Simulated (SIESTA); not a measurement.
# AlAs under changes of volume

One of the cells (22.675 Å³/atom); the others are scaled copies at fixed shape and fractional positions:

```
As Al
1.0
     0.00000    2.83040    2.83040
     2.83040    0.00000    2.83040
     2.83040    2.83040    0.00000
As Al
1 1
Direct
  0.75000 0.75000 0.75000
  0.00000 0.00000 0.00000
```

```yaml
Program: SIESTA 5.4.2
Functional: PBE
Potentials_or_basis: PseudoDojo 0.4 standard (PBE files)
Basis: DZP (energy shift 0.005 Ry)
Grid_cutoff: 500 Ry
Energy_shift: 0.005 Ry
k_mesh: 8 × 8 × 8
Occupations: fermi-dirac, width 0.05 eV
Spin: no spin polarisation
```

```csv
volume (Å³/atom),energy over the lowest point (meV/atom),pressure (GPa),gap on the mesh (eV)
21.314,?,?,?
21.768,35.89,6.7,1.57
22.221,19.79,4.8,1.60
22.675,8.75,3.0,1.62
23.128,2.29,1.5,1.64
23.582,0.00,0.1,1.67
24.035,1.34,-1.1,1.69
```

**Question.** What does the run at 21.314 Å³/atom give?

**Answer.** Energy over the lowest point 57.87 meV/atom; pressure 8.8 GPa; gap on the mesh 1.54 eV.

Worked out: A Birch-Murnaghan fit of order 3 (a polynomial in V^(-2/3)) to the other rows has its minimum at 23.63 Å³/atom with B0 = V·E''(V) = 67 GPa and B' = 4.6. It gives 57.73 meV/atom at 21.314 Å³/atom, against the run's 57.87, and -dE/dV = 8.8 GPa, against 8.8. A straight line through the other rows of the gap, of slope 1.2 eV per unit of ln V, extrapolates to 1.55 eV, against the run's 1.54.

Energies are extrapolated to zero smearing.

Caveats: semicore shells carry a single zeta, which can move pressures by several GPa and volumes by a few percent; the basis of atomic orbitals isn't converged, which shifts pressures, moduli and gaps.

A mesh can miss the band edges. Spin-orbit coupling on As is left out.

Time and hardware: 7 timed runs behind this (PBE single point; inputs of 2 atoms) needed 26 to 32 s of wall time each (median 28 s), on one thread of Arm Neoverse V1. Launch command of the longest: `siesta AlAs.fdf > AlAs.out 2>&1`. The hosts were shared, so the times are rough.
